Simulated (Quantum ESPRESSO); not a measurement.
# TaS2 (P-3m1) in Quantum ESPRESSO: notebook

Aim: see how the results for TaS2 move with the level of theory and the settings. Levels: LDA, BLYP+D2, PBE. Tasks: phonons.

Everything below comes from runs of Quantum ESPRESSO 7.5. Logs are shortened: lines on timing, memory, paths and dates and some standing lists are left out, and cuts for length are marked.

### 1 Starting point

The structure is trigonal, space group P-3m1 (No. 164). Conventional cell: a = 3.350 Å, b = 3.350 Å, c = 5.860 Å, α = 90.00°, β = 90.00°, γ = 120.00°. Around Ta (site symmetry -3m) lie 6 S at 2.43 Å. S (site symmetry 3m) has 3 Ta at 2.43 Å as nearest neighbours.

### 2 Phonons, LDA

pw.in reads:

```
&CONTROL
  calculation = 'scf'
  prefix = 'pwscf'
  outdir = './tmp'
  pseudo_dir = './pseudo'
  tprnfor = .true.
  tstress = .true.
  disk_io = 'low'
/
&SYSTEM
  ibrav = 0
  nat = 3
  ntyp = 2
  ecutwfc = 58
  nbnd = 19
  occupations = 'smearing'
  smearing = 'gaussian'
  degauss = 0.01999163
/
&ELECTRONS
  conv_thr = 6d-10
  electron_maxstep = 120
  mixing_beta = 0.5
/
ATOMIC_SPECIES
Ta   180.9479 Ta.upf
S     32.0600 S.upf
CELL_PARAMETERS angstrom
   3.3500000000    0.0000000000    0.0000000000
  -1.6750000000    2.9011851027    0.0000000000
   0.0000000000    0.0000000000    5.8600000000
ATOMIC_POSITIONS crystal
Ta     0.0000000000    0.0000000000    0.0000000000
S      0.6666666667    0.3333333333    0.7500000000
S      0.3333333333    0.6666666667    0.2500000000
K_POINTS automatic
9 9 5 0 0 0
```

relax.in reads:

```
&CONTROL
  calculation = 'relax'
  prefix = 'pwscf'
  outdir = './tmp'
  pseudo_dir = './pseudo'
  tprnfor = .true.
  tstress = .true.
  disk_io = 'low'
  nstep = 40
  forc_conv_thr = 0.0001
  etot_conv_thr = 1d-06
/
&SYSTEM
  ibrav = 0
  nat = 3
  ntyp = 2
  ecutwfc = 58
  nbnd = 19
  occupations = 'smearing'
  smearing = 'gaussian'
  degauss = 0.01999163
/
&ELECTRONS
  conv_thr = 6d-10
  electron_maxstep = 120
  mixing_beta = 0.5
/
&IONS
  ion_dynamics = 'bfgs'
/
ATOMIC_SPECIES
Ta   180.9479 Ta.upf
S     32.0600 S.upf
CELL_PARAMETERS angstrom
   3.3500000000    0.0000000000    0.0000000000
  -1.6750000000    2.9011851027    0.0000000000
   0.0000000000    0.0000000000    5.8600000000
ATOMIC_POSITIONS crystal
Ta     0.0000000000    0.0000000000    0.0000000000
S      0.6666666667    0.3333333333    0.7500000000
S      0.3333333333    0.6666666667    0.2500000000
K_POINTS automatic
9 9 5 0 0 0
```

scf2.in reads:

```
&CONTROL
  calculation = 'scf'
  prefix = 'pwscf'
  outdir = './tmp'
  pseudo_dir = './pseudo'
  tprnfor = .true.
  tstress = .true.
  disk_io = 'low'
/
&SYSTEM
  ibrav = 0
  nat = 3
  ntyp = 2
  ecutwfc = 58
  nbnd = 19
  occupations = 'smearing'
  smearing = 'gaussian'
  degauss = 0.01999163
/
&ELECTRONS
  conv_thr = 1d-13
  electron_maxstep = 120
  mixing_beta = 0.5
  startingpot = 'file'
  startingwfc = 'file'
/
ATOMIC_SPECIES
Ta   180.9479 Ta.upf
S     32.0600 S.upf
CELL_PARAMETERS angstrom
   3.3500000000    0.0000000000    0.0000000000
  -1.6750000000    2.9011851027    0.0000000000
   0.0000000000    0.0000000000    5.8600000000
ATOMIC_POSITIONS crystal
Ta     0.0000000000    0.0000000000    0.0000000000
S      0.6666666667    0.3333333333    0.7427233381
S      0.3333333333    0.6666666667    0.2572766619
K_POINTS automatic
9 9 5 0 0 0
```

ph.in reads:

```
phonons of TaS2
&INPUTPH
  prefix = 'pwscf'
  outdir = './tmp'
  tr2_ph = 1d-16
  fildyn = 'dyn'
  niter_ph = 60
  alpha_mix(1) = 0.4
/
0.0000000000 0.0000000000 0.0000000000
```

dynmat.in reads:

```
&INPUT
  fildyn = 'dyn'
  asr = 'crystal'
  filout = 'dynmat.disp'
  fileig = 'dynmat.eig'
/
```

Potentials or basis: PseudoDojo 0.4.1 SR LDA standard.

Run with:

```bash
$ OMP_NUM_THREADS=1 pw.x -in pw.in > pw.out
$ OMP_NUM_THREADS=1 pw.x -in relax.in > relax.out
$ OMP_NUM_THREADS=1 pw.x -in scf2.in > scf2.out
$ OMP_NUM_THREADS=1 ph.x -in ph.in > ph.out
$ OMP_NUM_THREADS=1 dynmat.x -in dynmat.in > dynmat.out
```

pw.out:

```text
This program is part of the open-source Quantum ESPRESSO suite
     for quantum simulation of materials; please cite
[... 9 lines left out ...]
     --------------------
     sticks:   dense  smooth     PW     G-vecs:    dense   smooth      PW
     Sum         649     649    199                22937    22937    3755

     Using Slab Decomposition

     bravais-lattice index     =            0
     lattice parameter (alat)  =       6.3306  a.u.
     unit-cell volume          =     384.3390 (a.u.)^3
     number of atoms/cell      =            3
     number of atomic types    =            2
     number of electrons       =        25.00
     number of Kohn-Sham states=           19
     kinetic-energy cutoff     =      58.0000  Ry
     charge density cutoff     =     232.0000  Ry
     scf convergence threshold =      6.0E-10
     mixing beta               =       0.5000
     number of iterations used =            8  plain     mixing
     Exchange-correlation= SLA  PW   NOGX NOGC
                           (   1   4   0   0   0   0   0)

     celldm(1)=   6.330583  celldm(2)=   0.000000  celldm(3)=   0.000000
     celldm(4)=   0.000000  celldm(5)=   0.000000  celldm(6)=   0.000000

     crystal axes: (cart. coord. in units of alat)
               a(1) = (   1.000000   0.000000   0.000000 )
               a(2) = (  -0.500000   0.866025   0.000000 )
               a(3) = (   0.000000   0.000000   1.749254 )

     reciprocal axes: (cart. coord. in units 2 pi/alat)
               b(1) = (  1.000000  0.577350 -0.000000 )
               b(2) = (  0.000000  1.154701  0.000000 )
               b(3) = (  0.000000 -0.000000  0.571672 )

     PseudoPot. # 1 for Ta read from file:
     Ta.upf
     Pseudo is Norm-conserving + core correction, Zval = 13.0
     Generated using ONCVPSP code by D. R. Hamann
     Using radial grid of 1432 points,  8 beta functions with:
                l(1) =   0
                l(2) =   0
                l(3) =   1
                l(4) =   1
                l(5) =   2
                l(6) =   2
                l(7) =   3
                l(8) =   3

     PseudoPot. # 2 for S  read from file:
     S.upf
     Pseudo is Norm-conserving + core correction, Zval =  6.0
     Generated using ONCVPSP code by D. R. Hamann
     Using radial grid of 1132 points,  6 beta functions with:
                l(1) =   0
                l(2) =   0
                l(3) =   1
                l(4) =   1
                l(5) =   2
                l(6) =   2

     atomic species   valence    mass     pseudopotential
     Ta               13.00   180.94790     Ta( 1.00)
     S                 6.00    32.06000     S ( 1.00)

     12 Sym. Ops., with inversion, found

   Cartesian axes

     site n.     atom                  positions (alat units)
         1        Ta     tau(   1) = (   0.0000000   0.0000000   0.0000000  )
         2        S      tau(   2) = (   0.5000000   0.2886751   1.3119403  )
         3        S      tau(   3) = (  -0.0000000   0.5773503   0.4373134  )

     number of k points=    50  Gaussian smearing, width (Ry)=  0.0200
                       cart. coord. in units 2pi/alat
        k(    1) = (   0.0000000   0.0000000   0.0000000), wk =   0.0049383
        k(    2) = (   0.0000000   0.0000000   0.1143345), wk =   0.0098765
        k(    3) = (   0.0000000   0.0000000   0.2286689), wk =   0.0098765
        k(    4) = (   0.0000000   0.1283001   0.0000000), wk =   0.0296296
        k(    5) = (   0.0000000   0.1283001   0.1143345), wk =   0.0296296
        k(    6) = (   0.0000000   0.1283001   0.2286689), wk =   0.0296296
[... 42 lines left out ...]
        k(   49) = (  -0.2222222   0.5132002  -0.1143345), wk =   0.0592593
        k(   50) = (  -0.2222222   0.5132002  -0.2286689), wk =   0.0592593

     Dense  grid:    22937 G-vectors     FFT dimensions: (  32,  32,  54)

     Initial potential from superposition of free atoms

     starting charge      24.9992, renormalised to      25.0000
     Starting wfcs are   18 randomized atomic wfcs +    1 random wfcs

     Self-consistent Calculation

     iteration #  1     ecut=    58.00 Ry     beta= 0.50
     Davidson diagonalization with overlap
     ethr =  1.00E-02,  avg # of iterations =  5.0

     Threshold (ethr) on eigenvalues was too large:
     Diagonalizing with lowered threshold

     Davidson diagonalization with overlap
     ethr =  4.56E-04,  avg # of iterations =  2.2

     total energy              =    -174.77752782 Ry
     estimated scf accuracy    <       0.12197228 Ry

     iteration #  2     ecut=    58.00 Ry     beta= 0.50
     Davidson diagonalization with overlap
     ethr =  4.88E-04,  avg # of iterations =  2.0
[... 11 lines left out ...]
     iteration #  4     ecut=    58.00 Ry     beta= 0.50
     Davidson diagonalization with overlap
     ethr =  8.96E-05,  avg # of iterations =  1.3

     total energy              =    -174.80430797 Ry
     estimated scf accuracy    <       0.00054610 Ry

     iteration #  5     ecut=    58.00 Ry     beta= 0.50
     Davidson diagonalization with overlap
     c_bands:  1 eigenvalues not converged
     ethr =  2.18E-06,  avg # of iterations =  6.3

     total energy              =    -174.80437022 Ry
     estimated scf accuracy    <       0.00008725 Ry

     iteration #  6     ecut=    58.00 Ry     beta= 0.50
     Davidson diagonalization with overlap
     ethr =  3.49E-07,  avg # of iterations =  2.0

     total energy              =    -174.80438647 Ry
     estimated scf accuracy    <       0.00000095 Ry
[... 19 lines left out ...]
     total energy              =    -174.80438701 Ry
     estimated scf accuracy    <          1.2E-09 Ry

     iteration # 10     ecut=    58.00 Ry     beta= 0.50
     Davidson diagonalization with overlap
     ethr =  4.96E-12,  avg # of iterations =  2.2

     End of self-consistent calculation

          k = 0.0000 0.0000 0.0000 (  2901 PWs)   bands (ev):

   -58.3522 -24.8338 -24.7974 -24.7974  -4.7236  -2.6151   3.3649   6.1153
     6.1153   9.0661   9.6114   9.6114  10.3503  10.3503  10.5833  14.4393
    14.4393  15.4922  15.7199

          k = 0.0000 0.0000 0.1143 (  2889 PWs)   bands (ev):

   -58.3522 -24.8339 -24.7974 -24.7974  -4.6437  -2.7823   3.7154   6.1251
     6.1251   8.1982   9.5619   9.5619  10.3402  10.3402  11.1080  14.5805
    14.5805  15.4895  16.2631
[... 283 lines left out ...]
          k =-0.2222 0.5132-0.2287 (  2869 PWs)   bands (ev):

   -58.3381 -25.0551 -24.9417 -24.7696  -2.7599  -2.4234   4.0963   4.8745
     5.8394   6.3246   6.7663   7.3742  10.8273  11.8150  12.7876  14.3166
    16.2593  16.7194  17.6321

     the Fermi energy is    10.3331 ev

!    total energy              =    -174.80438701 Ry
     estimated scf accuracy    <          1.1E-11 Ry
     smearing contrib. (-TS)   =      -0.00430938 Ry
     internal energy E=F+TS    =    -174.80007763 Ry

     The total energy is F=E-TS. E is the sum of the following terms:
     one-electron contribution =     -62.39636426 Ry
     hartree contribution      =      40.46665636 Ry
     xc contribution           =     -42.16598351 Ry
     ewald contribution        =    -110.70438622 Ry

     convergence has been achieved in  10 iterations

     Forces acting on atoms (cartesian axes, Ry/au):

     atom    1 type  1   force =     0.00000000    0.00000000    0.00000000
     atom    2 type  2   force =     0.00000000    0.00000000   -0.02692877
     atom    3 type  2   force =     0.00000000    0.00000000    0.02692877

     Total force =     0.038083     Total SCF correction =     0.000009

     Computing stress (Cartesian axis) and pressure

          total   stress  (Ry/bohr**3)                   (kbar)     P=        9.11
  -0.00004659  -0.00000000   0.00000000           -6.85       -0.00        0.00
   0.00000000  -0.00004659   0.00000000            0.00       -6.85        0.00
  -0.00000000  -0.00000000   0.00027896           -0.00       -0.00       41.04

=------------------------------------------------------------------------------=
   JOB DONE.
=------------------------------------------------------------------------------=
```

relax.out:

```text
This program is part of the open-source Quantum ESPRESSO suite
     for quantum simulation of materials; please cite
[... 9 lines left out ...]
     --------------------
     sticks:   dense  smooth     PW     G-vecs:    dense   smooth      PW
     Sum         649     649    199                22937    22937    3755

     Using Slab Decomposition
[... 2143 lines left out ...]

Begin final coordinates

ATOMIC_POSITIONS (crystal)
Ta               0.0000000000       -0.0000000000        0.0000000000
S                0.6666666667        0.3333333333        0.7427233381
S                0.3333333333        0.6666666667        0.2572766619
End final coordinates

=------------------------------------------------------------------------------=
   JOB DONE.
=------------------------------------------------------------------------------=
```

scf2.out:

```text
This program is part of the open-source Quantum ESPRESSO suite
     for quantum simulation of materials; please cite
[... 9 lines left out ...]
     --------------------
     sticks:   dense  smooth     PW     G-vecs:    dense   smooth      PW
     Sum         649     649    199                22937    22937    3755
[... 484 lines left out ...]
  -0.00025281   0.00000000   0.00000000          -37.19        0.00        0.00
   0.00000000  -0.00025281   0.00000000            0.00      -37.19        0.00
   0.00000000   0.00000000  -0.00009185            0.00        0.00      -13.51

=------------------------------------------------------------------------------=
   JOB DONE.
=------------------------------------------------------------------------------=
```

Run time: 14 min. Hardware: 1 thread of Arm Neoverse V2, shared host; peak memory 0.1 GiB.

Results:

```yaml
Free_energy: -2378.3640 eV
Pressure_after_relaxing: -2.9 GPa
Band_gap_on_the_k_mesh: none (metal or under the smearing width)
Highest_phonon_frequency_at_Γ: 365 cm⁻¹
```

The path:
| step | energy change (eV) | largest force (eV/Å) | pressure (GPa) |
| --- | --- | --- | --- |
| 1 | 0.0000 | 0.6924 | 0.91 |
| 2 | -0.0164 | 0.4559 | -0.41 |
| 3 | -0.0266 | 0.2016 | -1.82 |
| 4 | -0.0292 | 0.0045 | -2.91 |
| 5 | -0.0292 | 0.0000 | -2.93 |

Final structure:
```
Ta S
1.0
     3.35000    0.00000    0.00000
    -1.67500    2.90119    0.00000
     0.00000    0.00000    5.86000
Ta S
1 2
Cartesian
  0.0000 0.0000 0.0000
  1.6750 0.9671 4.3524
  0.0000 1.9341 1.5076
```

Phonon frequencies in cm⁻¹ (negative: imaginary):
```csv
q point,frequencies
"(0.000, 0.000, 0.000)",1 1 1 215 215 265 265 363 365
```

Optical modes at Γ, degenerate ones joined:
```tsv
cm⁻¹	components	symmetry	active in
215	2	Eu	IR
265	2	Eg	Raman
363	1	A2u	IR
365	1	A1g	Raman
```

Caveat: the mesh is thin for the phonons of a metal. The run has no spin-orbit coupling, so splittings on Ta are missing.

(Continued in part 2 of 3.)
